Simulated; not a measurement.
GdIn5Rh:

```
Gd In Rh
1.0
     4.64585    0.00000    0.00000
     0.00000    4.64585    0.00000
     0.00000    0.00000    7.47232
Gd In Rh
1 5 1
Direct
  0.00000 0.00000 0.00000
  0.50000 0.50000 0.00000
  0.50000 0.00000 0.69787
  0.50000 0.00000 0.30213
  0.00000 0.50000 0.69787
  0.00000 0.50000 0.30213
  0.00000 0.00000 0.50000
```

The cell is a database's computed one.

| Quantity | Value |
| --- | --- |
| Program | unnamed code |
| Task | relaxation of cell and atoms |
| Functional | PBEsol |
| Potentials or basis | built-in PAW |
| Cutoff | 420 eV (not typed: the program's choice for these potentials) |
| k mesh | 6 × 6 × 4 |
| Occupations | fermi-dirac, width 0.05 eV |
| Spin | collinear spin, ferromagnetic start |
| Starting moments | [7.0, 0.0, 0.0, 0.0, 0.0, 0.0, 0.6] μB |

At the start: volume 23.04 Å³/atom.

Question: Where does the relaxation end?

Answer: It ends after 5 steps and the volume is 22.40 Å³/atom (-2.8 %); space group P4/mmm (No. 123, to 0.05 Å); moment 6.86 μB per cell.

The path:
```tsv
step	energy change (eV)	largest force (eV/Å)	volume (Å³)
1	0.0000	0.0092	161.28
2	-0.0140	0.0007	153.40
3	-0.0315	0.0009	156.96
4	-0.0316	0.0000	156.77
5	-0.0303	0.0001	156.77
```

Final structure:
```
Gd In Rh
1.0
     4.60112    0.00000    0.00000
     0.00000    4.60112    0.00000
     0.00000    0.00000    7.40543
Gd In Rh
1 5 1
Direct
  0.00000 0.00000 0.00000
  0.50000 0.50000 0.00000
  0.50000 0.00000 0.69899
  0.50000 0.00000 0.30101
  0.00000 0.50000 0.69899
  0.00000 0.50000 0.30101
  0.00000 0.00000 0.50000
```

Caveat: the plane-wave basis is chosen anew once the cell has moved, so the energies of steps on either side of that aren't comparable; without U or exact exchange the f levels are misplaced, which can shift volumes; the PAW data sets come from PBE, with cores solved anew for the run's functional, which leaves a small shift of forces and pressure.

The PBEsol cell relaxation behind this (7 atoms in its input) took 85 s on 4 threads of Arm Neoverse V2, with a peak memory of 0.91 GiB. Launch command: `dft run input.yaml --threads 4 --pin off --max-ram 11264MiB --backend cpu --events-out ev --progress --plain --runs-dir out`. The host was shared with other jobs. The program was a development build.
